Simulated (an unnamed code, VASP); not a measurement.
# Si24O47 (V_O): VASP beside the unnamed code, part 2 of 2

One calculation is typed for both programs; each brings its own data sets. How far apart do they land? Of the first pair: The structure shown is the start of the unnamed-code relaxation below; VASP solves that cell, so the two are compared at the walk's first step.

VASP 6.6.1 and the unnamed code.

So far. Step 3 (VASP: single point, HSE06, start cell, pair 1): The cell is charged against a uniform background. The k-mesh is coarse for exact exchange; levels may shift by about 0.1 eV on a finer one. Step 5 (unnamed code: relaxation, HSE06): This is the run of step 2 again, met here at its other cell.

## 6. VASP: single point, HSE06, relaxed atoms in a fixed cell, pair 2

Level of this step: HSE06; plane waves and PAW (Si, O) (VASP).

The same cell, functional and mesh now go to VASP, with its own data sets.

The run reads the wave functions of an earlier VASP run, which isn't shown here.

Input file INCAR:

```
SYSTEM = Si24O47
PREC = Accurate
ENCUT = 520
EDIFF = 1E-06
NELM = 100
ISMEAR = 0
SIGMA = 0.01
LREAL = Auto
ALGO = Normal
LHFCALC = .TRUE.
AEXX = 0.25
GGA = PE
HFSCREEN = 0.208
LASPH = .TRUE.
NELECT = 376
NBANDS = 237
PRECFOCK = Fast
LORBIT = 11
LWAVE = .FALSE.
LCHARG = .FALSE.
ISIF = 2
```

Input file POSCAR:

```
Si24O47
1.0
    9.8964740200      0.0000000000      0.0000000000
   -4.9482370000      8.5705979000      0.0000000000
    0.0000000000      0.0000000000     10.8824821600
Si O
24 47
Direct
    0.0114075621      0.2457961865      0.1624036753
    0.2719814174      0.2647524962      0.0008606658
    0.2477125355      0.0100135931      0.3281232101
    0.9845902705      0.2395750515      0.6726418352
    0.2400274699      0.2032513876      0.5222687017
    0.2206782457      0.9867946304      0.8465000868
    0.0055641225      0.7314472218      0.1738099538
    0.2749679119      0.7608693084      0.0043671349
    0.1978591620      0.5818029959      0.2518640325
    0.9914841545      0.7327726249      0.6664108592
    0.2584017300      0.7735305828      0.4986267545
    0.2368292157      0.4950689016      0.8345585290
    0.5148189131      0.2439523633      0.1624926213
    0.7668044281      0.2521076245      0.9950749361
    0.7502592419      0.0158354260      0.3360240192
    0.4947919259      0.2126513626      0.6842055294
    0.7526518394      0.2636851238      0.5057047822
    0.7321663099      0.9864108165      0.8326956018
    0.5214082320      0.7592409148      0.1589467906
    0.7703793505      0.7538274676      0.9981453720
    0.7366270278      0.5050412675      0.3374207862
    0.4911849740      0.7307866400      0.6605352402
    0.7595771474      0.7673938181      0.4985868767
    0.7376427565      0.4893131513      0.8338651296
    0.0728751802      0.4018214612      0.2475025961
    0.1546077684      0.2256284464      0.1159016141
    0.2091172789      0.1415944611      0.3870677182
    0.4339022339      0.2858023889      0.0521130389
    0.3868603062      0.0868756996      0.2322528657
    0.0719111872      0.3633341689      0.7798923158
    0.3036753178      0.4229711711      0.9337200392
    0.1136623912      0.2149619051      0.5949997217
    0.1972031666      0.1243458545      0.9010874979
    0.4019311492      0.2609884083      0.5817083962
    0.3658258898      0.0559527828      0.7507813153
    0.0919702181      0.8801387902      0.2614188313
    0.2899705736      0.9419384391      0.4478771235
    0.1538303194      0.6866452860      0.1364789994
    0.1970121138      0.6588149425      0.3793249752
    0.4483838223      0.8172348191      0.0502901158
    0.3657902696      0.6090139808      0.2143691031
    0.0672571638      0.8631327634      0.7736886793
    0.2546688131      0.9029172806      0.9615363873
    0.1246714964      0.7087695112      0.6015696264
    0.2088997111      0.6233185607      0.9064653885
    0.4147202534      0.7885356533      0.5553707838
    0.3557325766      0.5717235859      0.7213573691
    0.5852245668      0.3838455299      0.2614233346
    0.7675205681      0.4222890878      0.4525711608
    0.6472319140      0.2121428693      0.1082356955
    0.7141473931      0.1438350741      0.3939607293
    0.9284919605      0.2720483055      0.0455472482
    0.8961182454      0.0965974638      0.2427202886
    0.5745150592      0.3550995183      0.7776522823
    0.8029226353      0.4139293731      0.9318301259
    0.6155720622      0.1839670608      0.6076494983
    0.6953429920      0.1115320168      0.8966796494
    0.9138587957      0.3052455804      0.5727649121
    0.8628295326      0.0722515978      0.7267767635
    0.5967702297      0.8901637210      0.2629191021
    0.7928144030      0.9326915105      0.4445598211
    0.6436727606      0.7121356220      0.1068814075
    0.7137675996      0.6454328271      0.3860501482
    0.9300150661      0.7689926871      0.0584318263
    0.8880695023      0.5767102116      0.2459718646
    0.5724452991      0.8572375689      0.7688221517
    0.7991047412      0.9117295680      0.9318384544
    0.6172230450      0.6967865874      0.5953707674
    0.7046238580      0.6151213817      0.8997976409
    0.9181618872      0.7962889476      0.5644651263
    0.8625395745      0.5697361881      0.7245012430
```

Input file KPOINTS:

```
Automatic mesh
0
Gamma
1 1 1
0 0 0
```

Potentials, in the order of the species: Si and O (PBE family, release 64).

Launch:

```console
> export OMP_NUM_THREADS=3
> mpirun -np 1 vasp_gam
```

Log:

```text
[... set-up lines as in an earlier step ...]
 entering main loop
       N       E                     dE             d eps       ncg     rms          rms(c)
DAV:   1    -0.692733548750E+03   -0.69273E+03   -0.11266E+01   540   0.872E+00    0.158E+01
DAV:   2    -0.692819004402E+03   -0.85456E-01   -0.45406E-01   564   0.145E+00    0.114E+01
DAV:   3    -0.692781753867E+03    0.37251E-01   -0.40661E-02   564   0.427E-01    0.684E+00
DAV:   4    -0.692773649577E+03    0.81043E-02   -0.14034E-02   556   0.238E-01    0.391E+00
[...]
DAV:  10    -0.692769982072E+03    0.69248E-05   -0.73690E-06   556   0.100E-02    0.132E-01
DAV:  11    -0.692769980243E+03    0.18291E-05   -0.21755E-06   380   0.648E-03    0.762E-02
DAV:  12    -0.692769979792E+03    0.45137E-06   -0.14459E-06   372   0.500E-03
   1 F= -.69276998E+03 E0= -.69276998E+03  d E =-.193640E-24
```

From OUTCAR (step 6):

```text
  Total      -15.8548405    -11.9329267    -14.1638130      1.5636623      2.7681495     -1.8289793
  in kB      -27.5202825    -20.7127605    -24.5850556      2.7141509      4.8048579     -3.1746788
  external PRESSURE =     -24.2726995 kB  Pullay stress =       0.0000000 kB

 POSITION                                       TOTAL-FORCE (eV/Angst)
 -----------------------------------------------------------------------------------
     -1.10336      2.10662      1.76736         0.025969     -0.015717      0.033680
      1.38160      2.26909      0.00937         0.010880      0.024961      0.000456
      2.40193      0.08582      3.57079        -0.040711      0.013965     -0.021225
      8.55850      2.05330      7.32001         0.054136      0.000212     -0.037805
      1.36969      1.74199      5.68358        -0.042671      0.032269      0.010977
     -2.69896      8.45742      9.21202        -0.028860     -0.017001      0.020903
     -3.56431      6.26894      1.89148         0.014557      0.015233     -0.028928
     -1.04375      6.52110      0.04753        -0.034220      0.020357     -0.001863
     -0.92079      4.98640      2.74091        -0.030036     -0.023373      0.037409
      6.18626      6.28030      7.25220         0.017830     -0.015287     -0.001474
     -1.27035      6.62962      5.42630         0.017709     -0.016998     -0.006814
     -0.10594      4.24304      9.08207        -0.030137     -0.001134     -0.002592
      3.88776      2.09082      1.76832        -0.000052     -0.015955      0.010465
      6.34117      2.16071     10.82889         0.017344      0.014497      0.004290
[...]
-----------------------------------------------------------------------------------
    total drift:                               -0.009206      0.008203     -0.008497

  FREE ENERGIE OF THE ION-ELECTRON SYSTEM (eV)
  ---------------------------------------------------
  free  energy   TOTEN  =      -692.7699797916 eV

  energy  without entropy=     -692.7699797916  energy(sigma->0) =     -692.76997979

[... 1 part as in an earlier step ...]

[... 2 further parts left out ...]
[key lines of the parts left out:]
E-fermi :  -0.2854
```

The run ends at a pressure of -2.43 GPa, with forces up to 0.066 eV/Å.

## 7. Side by side

Both answers:

| quantity | unnamed code | VASP | difference |
| --- | --- | --- | --- |
| gap on the k mesh (eV) | 6.509 | 6.500 | +0.009 |

The largest component of a force difference here is 55 meV/Å. A gap on the mesh is an upper bound, since the band edges may lie between its points. The cell carries a charge of +2 e against a uniform background, so its pressure also hangs on how the neutralising background is counted, and in a defect's cell a gap may be the spacing between its levels.

## 8. Results

```json
{
 "r.m.s. force difference (single point, HSE06, start cell, pair 1)": "17 meV/Å",
 "r.m.s. force difference (single point, HSE06, relaxed atoms in a fixed cell, pair 2)": "18 meV/Å"
}
```

What this shows: The r.m.s. force difference is 18 meV/Å (single point, HSE06, relaxed atoms in a fixed cell, pair 2), beyond the 12 meV/Å picked in this series as the mark of a large difference. What causes the difference of the single point, HSE06, start cell, pair 1 pair stays open here. What causes the difference of the single point, HSE06, relaxed atoms in a fixed cell, pair 2 pair stays open here. Such differences can come from data sets, numerical settings and the points named under the comparisons, not from the functional's error against experiment.

[Lines on the potential files, build, host, timing and source positions are cut from VASP's logs without a mark.]

[Logs are printed without paths, hosts, clocks, repeated set-up lines and the standing remarks that a program may print on its own settings, such as how far it seeks lower states.]

[Hosts, paths, dates, database ids (printed as entryN), source tags and the programs' standing remarks are cut or masked in the printed files.]

[VASP runs that did not converge can be left out without a line of their own.]
